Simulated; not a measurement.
# YbS: the effect of functional

The system is YbS.

```xyz
2
Lattice="0.0000 2.8759 2.8759 2.8759 0.0000 2.8759 2.8759 2.8759 0.0000" Properties=species:S:1:pos:R:3 pbc="T T T"
Yb    2.8759    2.8759    2.8759
S     0.0000    0.0000    0.0000
```

The cell isn't the ideal one: volume scaled by 1.04.

Alike in all runs:

* Program: an electronic-structure code
* Task: single point
* Potentials or basis: all-electron LAPW, scalar-relativistic
* Basis error allowed: 0.001 eV/atom
* k mesh: 8 × 8 × 8
* Occupations: fermi-dirac, width 0.05 eV
* Spin: collinear spin, ferromagnetic start
* Starting moments: [1.0, 0.0] μB

| functional | cutoff | pressure (GPa) |
| --- | --- | --- |
| LDA | 224 eV (chosen from the basis error) | -10.0 |
| PBEsol | 223 eV (chosen from the basis error) | ? |
| r2SCAN | 223 eV (chosen from the basis error) | -5.5 |

What does the run with functional PBEsol give?

Pressure -7.7 GPa.

Caveats: an open f shell can end in a state above the lowest; the starting moments weren't kept.

Runs at the PBE level aren't shown here.

Wall-clock times with 2 atoms in the input: LDA single point, 16 s; PBEsol single point, 19 s; r2SCAN single point, 30 s. They ran on 2 threads of Intel Xeon Platinum 8375C (Ice Lake). The times give a sense of scale, and aren't a controlled comparison. The hosts were shared, so the times are rough. The program was a development build.
